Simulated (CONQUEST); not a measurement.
Crystal: GaAs.

```xyz
4
Lattice="3.9978 0.0000 0.0000 0.0000 3.9978 0.0000 0.0000 0.0000 5.6537" Properties=species:S:1:pos:R:3 pbc="T T T"
As    0.0000    1.9989    1.4134
As    1.9989    0.0000    4.2403
Ga    0.0000    0.0000    0.0000
Ga    1.9989    1.9989    2.8268
```

| Property | Result |
| --- | --- |
| Program | CONQUEST 1.3 |
| Task | single point |
| Functional | PBE |
| Potentials or basis | PseudoDojo NC PBE, DZ, grid cutoff 120 Ha |
| k mesh | 7 × 7 × 5 |
| Occupations | fermi-dirac, width 0.05 eV |
| Spin | no spin polarisation |

On this cell: pressure 4.1 GPa; largest force zero by symmetry; band gap on the k mesh 0.49 eV.

The same run follows on a disturbed copy (atoms moved at random, drawn with an rms of 0.05 Å):

```xyz
4
Lattice="3.9978 0.0000 0.0000 0.0000 3.9978 0.0000 0.0000 0.0000 5.6537" Properties=species:S:1:pos:R:3 pbc="T T T"
As    0.0330    2.0351    1.4069
As    2.0319    0.0362    4.2337
Ga    1.9547    1.9995    2.8805
Ga    3.9535    0.0006    0.0536
```

Q: What does the disturbed cell give?

A: The energy moves by +24.2 meV/atom; pressure 4.7 GPa; largest force 0.916 eV/Å; band gap on the k mesh 0.16 eV.

Forces on the atoms (eV/Å):
```
As  -0.614 -0.403  0.523
As  -0.614 -0.403  0.523
Ga   0.627  0.409 -0.527
Ga   0.627  0.409 -0.527
```

Caveats: the atomic basis is small; the box holds several primitive cells, so bands are folded and the points are those of the box's own zone; the basis of atomic orbitals isn't converged, which shifts pressures, moduli and gaps.

Timing: of two timed runs behind this (PBE single point), the shorter needed 41 s of wall time and the longer 43 s, on one thread of Intel Xeon Platinum 8375C (Ice Lake). Launch command: `Conquest`. The hosts were shared with other jobs.
